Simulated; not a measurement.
NiPt:

```
Pt Ni
1.0
     1.35360    0.78150    4.22965
    -1.35360    0.78150    4.22965
     0.00000   -1.56300    4.22965
Pt Ni
1 1
Cartesian
  0.0000 0.0000 6.3445
  0.0000 0.0000 0.0000
```

The cell comes from a database or a generator and needn't be the stable form of this composition.

Base run:

* Program: an electronic-structure code
* Functional: PBEsol
* Potentials or basis: all-electron LAPW, scalar-relativistic
* Cutoff: 289 eV
* Density cutoff: 1156 eV
* Basis error allowed: 0.001 eV/atom
* k mesh: 11 × 11 × 11
* Occupations: fermi-dirac, width 0.05 eV
* Spin: collinear spin, ferromagnetic start
* Starting moments: [0.0, 1.0] μB
* Hubbard terms: Ni d U = 6 eV, Pt d U = 6 eV

Its results: pressure 3.9 GPa; net moment 1.20 μB per cell; site moments Pt +0.08; Ni +1.18 μB.

Q: After a change of settings the same cell gave: pressure -7.2 GPa; net moment 1.03 μB per cell; site moments Pt +0.25; Ni +0.82 μB. Which change was it?
A. hubbard terms from Ni d U = 6 eV, Pt d U = 6 eV to Ni d U = 2 eV, Pt d U = 2 eV
B. functional from PBEsol to LDA; hubbard terms from Ni d U = 6 eV, Pt d U = 6 eV to none
C. hubbard terms from Ni d U = 6 eV, Pt d U = 6 eV to none

A: C.

Caveats: the magnetic state may not be the lowest (some runs); U is the effective U less J, on atomic orbitals that reach past the spheres (some runs); the U is typed as a test and isn't derived for this compound (some runs).

Not every run made on this cell is shown here.

Timing: 6 timed runs behind this (inputs of 2 atoms) took 84 s to 4 min of wall time each (median 2.5 min), on 2 threads of Arm Neoverse V1. For example: LDA band structure, 84 s; PBEsol band structure, 88 s. Launch command: `dft run input.yaml --threads 2 --pin off --max-ram 6144MiB --backend cpu --events-out ev --progress --plain --runs-dir out`. Each time covers all that its run computed. The hosts were shared, and the program was a development build.
